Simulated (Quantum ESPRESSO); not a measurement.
# Si (Fd-3m) in Quantum ESPRESSO: settings compared

The runs below take Si through phonons, phonons and Raman activities, with PBEsol, PBE.

Program: Quantum ESPRESSO 7.5. These are calculated values, not measurements. Logs are shortened: lines on timing, memory, paths and dates and some standing lists are left out, and cuts for length are marked.

## 1. Starting point

Symmetry: Fd-3m, No. 227, cubic system. The conventional cell has a = 5.444 Å, b = 5.444 Å, c = 5.444 Å, α = 90.00°, β = 90.00°, γ = 90.00°. Si (site symmetry -43m) is surrounded by 4 Si at 2.36 Å.

## 2. Phonons, PBEsol

Input file pw.in:

```
&CONTROL
  calculation = 'scf'
  prefix = 'pwscf'
  outdir = './tmp'
  pseudo_dir = './pseudo'
  tprnfor = .true.
  tstress = .true.
  disk_io = 'low'
/
&SYSTEM
  ibrav = 0
  nat = 2
  ntyp = 1
  ecutwfc = 36
  nbnd = 9
  occupations = 'smearing'
  smearing = 'fd'
  degauss = 0.00367493
/
&ELECTRONS
  conv_thr = 4d-10
  electron_maxstep = 120
  mixing_beta = 0.5
/
ATOMIC_SPECIES
Si    28.0850 Si.upf
CELL_PARAMETERS angstrom
   0.0000000000    2.7218511865    2.7218511865
   2.7218511865    0.0000000000    2.7218511865
   2.7218511865    2.7218511865    0.0000000000
ATOMIC_POSITIONS crystal
Si     0.5000000000    0.5000000000    0.5000000000
Si     0.7500000000    0.7500000000    0.7500000000
K_POINTS automatic
8 8 8 1 1 1
```

Input file relax.in:

```
&CONTROL
  calculation = 'vc-relax'
  prefix = 'pwscf'
  outdir = './tmp'
  pseudo_dir = './pseudo'
  tprnfor = .true.
  tstress = .true.
  disk_io = 'low'
  nstep = 40
  forc_conv_thr = 0.0001
  etot_conv_thr = 1d-06
/
&SYSTEM
  ibrav = 0
  nat = 2
  ntyp = 1
  ecutwfc = 36
  nbnd = 9
  occupations = 'smearing'
  smearing = 'fd'
  degauss = 0.00367493
/
&ELECTRONS
  conv_thr = 4d-10
  electron_maxstep = 120
  mixing_beta = 0.5
/
&IONS
  ion_dynamics = 'bfgs'
/
&CELL
  cell_dynamics = 'bfgs'
  press = 0
  press_conv_thr = 0.2
/
ATOMIC_SPECIES
Si    28.0850 Si.upf
CELL_PARAMETERS angstrom
   0.0000000000    2.7218511865    2.7218511865
   2.7218511865    0.0000000000    2.7218511865
   2.7218511865    2.7218511865    0.0000000000
ATOMIC_POSITIONS crystal
Si     0.5000000000    0.5000000000    0.5000000000
Si     0.7500000000    0.7500000000    0.7500000000
K_POINTS automatic
8 8 8 1 1 1
```

Input file scf2.in:

```
&CONTROL
  calculation = 'scf'
  prefix = 'pwscf'
  outdir = './tmp'
  pseudo_dir = './pseudo'
  tprnfor = .true.
  tstress = .true.
  disk_io = 'low'
/
&SYSTEM
  ibrav = 0
  nat = 2
  ntyp = 1
  ecutwfc = 36
  nbnd = 9
  occupations = 'fixed'
/
&ELECTRONS
  conv_thr = 1d-13
  electron_maxstep = 120
  mixing_beta = 0.5
  startingpot = 'file'
  startingwfc = 'file'
/
ATOMIC_SPECIES
Si    28.0850 Si.upf
CELL_PARAMETERS angstrom
   0.0000000000    2.7154185492    2.7154185492
   2.7154185492    0.0000000000    2.7154185492
   2.7154185492    2.7154185492    0.0000000000
ATOMIC_POSITIONS crystal
Si     0.5000000000    0.5000000000    0.5000000000
Si     0.7500000000    0.7500000000    0.7500000000
K_POINTS automatic
8 8 8 1 1 1
```

Input file ph.in:

```
phonons of Si
&INPUTPH
  prefix = 'pwscf'
  outdir = './tmp'
  tr2_ph = 1d-16
  fildyn = 'dyn'
  niter_ph = 60
  alpha_mix(1) = 0.7
  epsil = .true.
/
0.0000000000 0.0000000000 0.0000000000
```

Input file dynmat.in:

```
&INPUT
  fildyn = 'dyn'
  asr = 'crystal'
  lperm = .true.
  filout = 'dynmat.disp'
  fileig = 'dynmat.eig'
/
```

Input file dynmat_lo.in:

```
&INPUT
  fildyn = 'dyn'
  asr = 'crystal'
  filout = 'dynmat_lo.disp'
  fileig = 'dynmat_lo.eig'
  q(1) = 0
  q(2) = 0
  q(3) = 1
/
```

Potentials or basis: PseudoDojo 0.4.1 SR PBEsol standard.

Command:

```
OMP_NUM_THREADS=1 pw.x -in pw.in > pw.out
OMP_NUM_THREADS=1 pw.x -in relax.in > relax.out
OMP_NUM_THREADS=1 pw.x -in scf2.in > scf2.out
OMP_NUM_THREADS=1 ph.x -in ph.in > ph.out
OMP_NUM_THREADS=1 dynmat.x -in dynmat.in > dynmat.out
OMP_NUM_THREADS=1 dynmat.x -in dynmat_lo.in > dynmat_lo.out
```

pw.out:

```text
This program is part of the open-source Quantum ESPRESSO suite
     for quantum simulation of materials; please cite
[... 9 lines left out ...]
     --------------------
     sticks:   dense  smooth     PW     G-vecs:    dense   smooth      PW
     Sum         517     517    163                 7823     7823    1459

     Using Slab Decomposition

     bravais-lattice index     =            0
     lattice parameter (alat)  =       7.2741  a.u.
     unit-cell volume          =     272.1571 (a.u.)^3
     number of atoms/cell      =            2
     number of atomic types    =            1
     number of electrons       =         8.00
     number of Kohn-Sham states=            9
     kinetic-energy cutoff     =      36.0000  Ry
     charge density cutoff     =     144.0000  Ry
     scf convergence threshold =      4.0E-10
     mixing beta               =       0.5000
     number of iterations used =            8  plain     mixing
     Exchange-correlation= PBESOL
                           (   1   4  10   8   0   0   0)

     celldm(1)=   7.274083  celldm(2)=   0.000000  celldm(3)=   0.000000
     celldm(4)=   0.000000  celldm(5)=   0.000000  celldm(6)=   0.000000

     crystal axes: (cart. coord. in units of alat)
               a(1) = (   0.000000   0.707107   0.707107 )
               a(2) = (   0.707107   0.000000   0.707107 )
               a(3) = (   0.707107   0.707107   0.000000 )

     reciprocal axes: (cart. coord. in units 2 pi/alat)
               b(1) = ( -0.707107  0.707107  0.707107 )
               b(2) = (  0.707107 -0.707107  0.707107 )
               b(3) = (  0.707107  0.707107 -0.707107 )

     PseudoPot. # 1 for Si read from file:
     Si.upf
     Pseudo is Norm-conserving + core correction, Zval =  4.0
     Generated using ONCVPSP code by D. R. Hamann
     Using radial grid of 1510 points,  6 beta functions with:
                l(1) =   0
                l(2) =   0
                l(3) =   1
                l(4) =   1
                l(5) =   2
                l(6) =   2

     atomic species   valence    mass     pseudopotential
     Si                4.00    28.08500     Si( 1.00)

     48 Sym. Ops., with inversion, found (24 have fractional translation)

   Cartesian axes

     site n.     atom                  positions (alat units)
         1        Si     tau(   1) = (   0.7071068   0.7071068   0.7071068  )
         2        Si     tau(   2) = (   1.0606602   1.0606602   1.0606602  )

     number of k points=    60  Fermi-Dirac smearing, width (Ry)=  0.0037
                       cart. coord. in units 2pi/alat
        k(    1) = (   0.0441942   0.0441942   0.0441942), wk =   0.0078125
        k(    2) = (   0.1325825   0.1325825  -0.0441942), wk =   0.0234375
        k(    3) = (   0.2209709   0.2209709  -0.1325825), wk =   0.0234375
        k(    4) = (   0.3093592   0.3093592  -0.2209709), wk =   0.0234375
        k(    5) = (  -0.3093592  -0.3093592   0.3977476), wk =   0.0234375
        k(    6) = (  -0.2209709  -0.2209709   0.3093592), wk =   0.0234375
[... 52 lines left out ...]
        k(   59) = (   0.3093592   0.3093592   0.3093592), wk =   0.0078125
        k(   60) = (  -0.3093592  -0.3093592   0.9280777), wk =   0.0234375

     Dense  grid:     7823 G-vectors     FFT dimensions: (  32,  32,  32)

     Initial potential from superposition of free atoms

     starting charge       7.9988, renormalised to       8.0000
     Starting wfcs are    8 randomized atomic wfcs +    1 random wfcs

     Self-consistent Calculation

     iteration #  1     ecut=    36.00 Ry     beta= 0.50
     Davidson diagonalization with overlap
     ethr =  1.00E-02,  avg # of iterations =  6.5

     Threshold (ethr) on eigenvalues was too large:
     Diagonalizing with lowered threshold

     Davidson diagonalization with overlap
     ethr =  6.48E-04,  avg # of iterations =  1.6

     total energy              =     -16.92643954 Ry
     estimated scf accuracy    <       0.05453145 Ry

     iteration #  2     ecut=    36.00 Ry     beta= 0.50
     Davidson diagonalization with overlap
     ethr =  6.82E-04,  avg # of iterations =  1.0

     total energy              =     -16.92558891 Ry
     estimated scf accuracy    <       0.00858903 Ry

     iteration #  3     ecut=    36.00 Ry     beta= 0.50
     Davidson diagonalization with overlap
     ethr =  1.07E-04,  avg # of iterations =  3.3

     total energy              =     -16.92602226 Ry
     estimated scf accuracy    <       0.00013630 Ry

     iteration #  4     ecut=    36.00 Ry     beta= 0.50
     Davidson diagonalization with overlap
     ethr =  1.70E-06,  avg # of iterations =  6.8

     total energy              =     -16.92603774 Ry
     estimated scf accuracy    <       0.00000033 Ry

     iteration #  5     ecut=    36.00 Ry     beta= 0.50
     Davidson diagonalization with overlap
     ethr =  4.13E-09,  avg # of iterations =  3.2

     total energy              =     -16.92603818 Ry
     estimated scf accuracy    <       0.00000003 Ry

     iteration #  6     ecut=    36.00 Ry     beta= 0.50
     Davidson diagonalization with overlap
     ethr =  3.40E-10,  avg # of iterations =  1.9

     total energy              =     -16.92603818 Ry
     estimated scf accuracy    <          8.1E-10 Ry

     iteration #  7     ecut=    36.00 Ry     beta= 0.50
     Davidson diagonalization with overlap
     ethr =  1.01E-11,  avg # of iterations =  2.7

     End of self-consistent calculation

          k = 0.0442 0.0442 0.0442 (   956 PWs)   bands (ev):

    -5.7858   5.5656   6.0194   6.0194   8.6669   8.7405   8.7405   9.7073
    13.6296

          k = 0.1326 0.1326-0.0442 (   978 PWs)   bands (ev):

    -5.5155   4.0497   5.1910   5.9031   8.7311   8.9847   9.2858  11.1511
    12.7813

          k = 0.2210 0.2210-0.1326 (   980 PWs)   bands (ev):

    -4.8623   1.8027   4.7005   5.4352   8.2801   9.4694   9.7571  12.6240
    12.8253

          k = 0.3094 0.3094-0.2210 (   996 PWs)   bands (ev):

    -3.9470  -0.1052   4.4858   5.0236   7.9633   9.5133   9.5224  13.7702
    14.3390

          k =-0.3094-0.3094 0.3977 (   991 PWs)   bands (ev):

    -3.4877  -0.8188   4.5390   4.8011   7.8822   9.3077   9.5880  13.8014
    15.4138

          k =-0.2210-0.2210 0.3094 (   990 PWs)   bands (ev):

    -4.2614   0.4601   4.8184   4.8294   8.0483   9.3260   9.8602  12.9530
    14.4850

          k =-0.1326-0.1326 0.2210 (   979 PWs)   bands (ev):

    -5.1186   2.5394   5.0941   5.2987   8.4013   9.2170   9.9412  11.7851
    13.3293

          k =-0.0442-0.0442 0.1326 (   973 PWs)   bands (ev):

    -5.6500   4.8107   5.5812   5.7484   8.4408   9.0516   9.3319  10.4306
    12.8950

          k = 0.2210 0.0442 0.0442 (   982 PWs)   bands (ev):

    -5.3795   3.9188   5.0133   5.1025   8.0021   9.8238  10.1999  10.6983
    12.6727
[... 61 lines left out ...]
          k = 0.5745 0.0442 0.0442 (   998 PWs)   bands (ev):

    -3.0288  -0.1933   3.1845   3.4125   6.7491   7.4523  14.3724  14.3744
    17.5024

          k =-0.0442-0.5745 0.6629 (   990 PWs)   bands (ev):

    -2.1082  -1.1894   2.6061   3.1580   7.1828   7.9264  14.1042  15.1402
    15.7747

          k = 0.0442-0.4861 0.5745 (   994 PWs)   bands (ev):

    -2.1979  -1.0275   1.8535   3.4782   7.5546  10.1875  12.5679  13.7219
    14.2943

          k = 0.1326-0.3977 0.4861 (   991 PWs)   bands (ev):

    -2.9600  -0.6457   2.4345   4.0911   8.2475  10.2463  11.8128  13.0311
    13.6151

          k = 0.2210-0.3094 0.3977 (   995 PWs)   bands (ev):

    -3.5768  -0.5122   3.9760   4.6963   8.3347   9.2330  10.0399  13.5700
    14.7676

          k =-0.6629 0.0442 0.0442 (   995 PWs)   bands (ev):

    -2.1622  -1.2087   3.0449   3.2903   6.7362   7.1017  15.4499  15.5254
    16.9150

          k =-0.5745 0.1326-0.0442 (   996 PWs)   bands (ev):

    -2.9409  -0.2566   2.7673   3.3197   7.2783   8.1735  13.0336  14.3707
    16.5021

          k =-0.4861 0.2210-0.1326 (   995 PWs)   bands (ev):

    -3.4128  -0.0177   2.8373   3.9298   7.9950  10.5278  10.8026  12.0312
    15.9149

          k =-0.4861 0.0442 0.0442 (  1005 PWs)   bands (ev):

    -3.7943   0.8594   3.4640   3.6547   6.8898   8.0319  13.2067  13.2785
    16.2686

          k =-0.3977 0.1326-0.0442 (   995 PWs)   bands (ev):

    -4.3275   1.5636   3.5051   4.1758   7.7828   9.3405  11.0740  12.0696
    14.8348

          k =-0.3094 0.0442 0.0442 (   988 PWs)   bands (ev):

    -4.9770   2.9474   4.4395   4.4718   7.5485   9.7081  11.0095  11.1799
    13.6449

          k = 0.1326 0.1326 0.1326 (   989 PWs)   bands (ev):

    -5.3826   3.3143   5.5706   5.5706   8.2778   9.3629   9.3629  11.7972
    13.1072

          k = 0.2210 0.2210 0.0442 (   982 PWs)   bands (ev):

    -4.9866   2.4800   4.0170   5.5958   8.9425   9.4798   9.7679  11.7800
    12.2636

          k = 0.3094 0.3094-0.0442 (   993 PWs)   bands (ev):

    -4.2308   1.1069   2.9151   5.0809   8.7541  10.2374  10.4317  12.0599
    12.3755

          k =-0.3094-0.3094 0.5745 (   992 PWs)   bands (ev):

    -3.3205  -0.4090   2.7711   4.5392   8.2247  10.4114  10.6127  13.9118
    14.3465

          k =-0.2210-0.2210 0.4861 (   997 PWs)   bands (ev):

    -3.3052  -0.4371   3.0787   4.2140   7.9325  10.4955  10.9614  11.9427
    15.5945

          k =-0.1326-0.1326 0.3977 (   994 PWs)   bands (ev):

    -4.2145   1.1025   3.7001   4.1867   7.8677  10.0783  10.7785  11.3541
    15.7469

          k = 0.3094 0.1326 0.1326 (   983 PWs)   bands (ev):

    -4.7271   1.8045   4.5468   4.6111   8.2879   9.7216  10.6120  10.9132
    14.5766

          k = 0.3977 0.2210 0.0442 (   999 PWs)   bands (ev):
[... 74 lines left out ...]
          k = 0.3977 0.2210 0.2210 (   995 PWs)   bands (ev):

    -3.8118  -0.0538   4.0036   4.4900   8.2169   9.5858  10.3281  12.3569
    15.1002

          k =-0.2210-0.3977 0.8397 (   993 PWs)   bands (ev):

    -3.1827  -0.4024   2.6631   3.9958   8.9834   9.3220  11.9290  12.0950
    14.5133

          k =-0.1326-0.3094 0.7513 (   997 PWs)   bands (ev):

    -2.3546  -0.8402   1.8266   3.2628   8.6074  10.8754  11.6893  12.2335
    14.2938

          k =-0.8397 0.2210 0.2210 (   993 PWs)   bands (ev):

    -2.8176  -0.6785   2.2551   4.0178   7.6506  11.3854  11.7332  11.8724
    15.1134

          k = 0.3094 0.3094 0.3094 (   987 PWs)   bands (ev):

    -3.7109  -0.5792   4.9331   4.9331   7.5677   9.4168   9.4168  13.6686
    15.6797

          k =-0.3094-0.3094 0.9281 (   998 PWs)   bands (ev):

    -3.3535  -0.7528   3.6804   4.6576   8.2606   9.5586  10.0047  14.1505
    14.8710

     the Fermi energy is     6.3562 ev

!    total energy              =     -16.92603818 Ry
     estimated scf accuracy    <          3.4E-11 Ry
     smearing contrib. (-TS)   =      -0.00000133 Ry
     internal energy E=F+TS    =     -16.92603685 Ry

     The total energy is F=E-TS. E is the sum of the following terms:
     one-electron contribution =       4.89012302 Ry
     hartree contribution      =       1.08083038 Ry
     xc contribution           =      -6.14033119 Ry
     ewald contribution        =     -16.75665906 Ry

     convergence has been achieved in   7 iterations

     Forces acting on atoms (cartesian axes, Ry/au):

     atom    1 type  1   force =    -0.00000000    0.00000000   -0.00000000
     atom    2 type  1   force =     0.00000000   -0.00000000    0.00000000

     Total force =     0.000000     Total SCF correction =     0.000000

     Computing stress (Cartesian axis) and pressure

          total   stress  (Ry/bohr**3)                   (kbar)     P=       -6.52
  -0.00004432   0.00000000   0.00000000           -6.52        0.00        0.00
   0.00000000  -0.00004432   0.00000000            0.00       -6.52        0.00
   0.00000000   0.00000000  -0.00004432            0.00        0.00       -6.52

=------------------------------------------------------------------------------=
   JOB DONE.
=------------------------------------------------------------------------------=
```

It took 1.8 min on 1 thread of Arm Neoverse V1, shared host; peak memory 0.05 GiB.

What came out:

- Free energy: -230.2910 eV
- Relaxed volume: 20.02 Å³/atom
- Relaxed cell: a = 3.840 Å, b = 3.840 Å, c = 3.840 Å, α = 60.00°, β = 60.00°, γ = 60.00°
- Space group after relaxing (to 0.05 Å): Fd-3m (No. 227)
- Pressure after relaxing: 0.0 GPa
- Electronic dielectric tensor (diagonal): 13.28
- Born charges (mean of the diagonal): Si -0.00 e
- Highest phonon frequency at Γ: 510 cm⁻¹
- Static dielectric tensor (diagonal): 13.28

The path:
```csv
step,energy change (eV),largest force (eV/Å),pressure (GPa),volume (Å³)
1,0.0000,0.0000,-0.65,40.33
2,-0.0004,0.0000,-0.35,40.20
3,-0.0006,0.0000,0.00,40.04
4,-0.0006,0.0000,0.00,40.04
```

Final structure:
```xyz
2
Lattice="0.0000 2.7154 2.7154 2.7154 0.0000 2.7154 2.7154 2.7154 0.0000" Properties=species:S:1:pos:R:3 pbc="T T T"
Si    2.7154    2.7154    2.7154
Si    4.0731    4.0731    4.0731
```

Phonon frequencies in cm⁻¹ (negative: imaginary):
| q point | frequencies |
| --- | --- |
| (0.000, 0.000, 0.000) | -4 -4 -4 510 510 510 |

Electronic dielectric tensor:
```
13.28  0.00  0.00
 0.00 13.28  0.00
 0.00  0.00 13.28
```

Born effective charge tensors (e):
atom 1, Si
```
0.00 0.00 0.00
0.00 0.00 0.00
0.00 0.00 0.00
```
atom 2, Si
```
0.00 0.00 0.00
0.00 0.00 0.00
0.00 0.00 0.00
```

Optical modes at Γ, degenerate ones joined, polar ones without the macroscopic field:
```csv
cm⁻¹,components,symmetry,active in,"IR intensity, summed ((D/Å)²/amu)"
510,3,T2g,Raman,0.00
```

Static dielectric tensor, electrons and zone-centre modes:
```
13.28  0.00  0.00
 0.00 13.28  0.00
 0.00  0.00 13.28
```

(Continued in part 2 of 2.)
